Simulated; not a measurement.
CaTi2O5: field gradients at two levels of theory

Cell: a computed structure from the Materials Project (it need not be an observed phase), atoms as given.

Space group Pmmn:1 (No. 59); a = 3.6170, b = 11.6100, c = 4.8980 Å.

| site | Wyckoff | site symmetry | x | y | z |
| --- | --- | --- | --- | --- | --- |
| Ca | 2b | mm2 | 0.5000 | 0.0000 | 0.8621 |
| Ti | 4e | m.. | 0.0000 | 0.8478 | 0.3928 |
| O7 | 2a | mm2 | 0.5000 | 0.5000 | 0.4627 |
| O9 | 4e | m.. | 0.5000 | 0.8257 | 0.5307 |
| O13 | 4e | m.. | 0.0000 | 0.1232 | 0.0484 |

One atom of each set is listed.

First run. Level of theory: DFT, PBE, plane waves and PAW, scalar-relativistic, 420 eV cutoff, Γ-centred 7×2×5 k-points, Fermi–Dirac smearing 0.02 eV.

| site | V_zz (10²¹ V/m²) | η |
| --- | --- | --- |
| Ca | -3.33 | 0.41 |
| Ti | -1.96 | 0.59 |
| O7 | -2.25 | 0.76 |
| O9 | -1.62 | 0.87 |
| O13 | 1.26 | 0.11 |

Second run. The same atoms and settings, except that the functional is r2SCAN and the cutoff is 500 eV.

Q: What does the second run give?

A: 

| site | V_zz | η | change of V_zz |
| --- | --- | --- | --- |
| Ca | -3.39 | 0.41 | -0.06 |
| Ti | -1.86 | 0.74 | +0.10 |
| O7 | -2.27 | 0.91 | -0.02 |
| O9 | 1.48 | 0.89 | – |
| O13 | 1.23 | 0.41 | -0.03 |

The largest change of V_zz along a kept axis is on Ti, from -1.96 to -1.86. The whole tensor moves most on O9, by 0.26 along its most changed direction. In per cent, |V_zz| changes by +2 on Ca, -5 on Ti, -3 to +1 on O (all sites that start above 0.5, bar those whose gradient vanishes or changes sign or whose main axis turns by over 40°). Where |V_zz| stays above 0.1 and the axes keep their order, η moves most on O13, from 0.11 to 0.41. On O9 the largest principal value lies along another axis in the second run, so the two V_zz can't be compared directly.

For the second run: The largest force is 0.4 eV/Å, so the atoms aren't at the calculated equilibrium and relaxing them would move these values.

Timing: of two timed runs behind this (inputs of 16 atoms), the shorter took 19 s of wall time and the longer 35 s, on one thread of Intel Xeon 6975P-C (Granite Rapids). Launch command: `dft run input.yaml --threads 1 --pin off --max-ram 2560MiB --backend cpu --events-out ev --progress --plain --runs-dir out`. The hosts were shared, so the times are rough. The program was a development build.
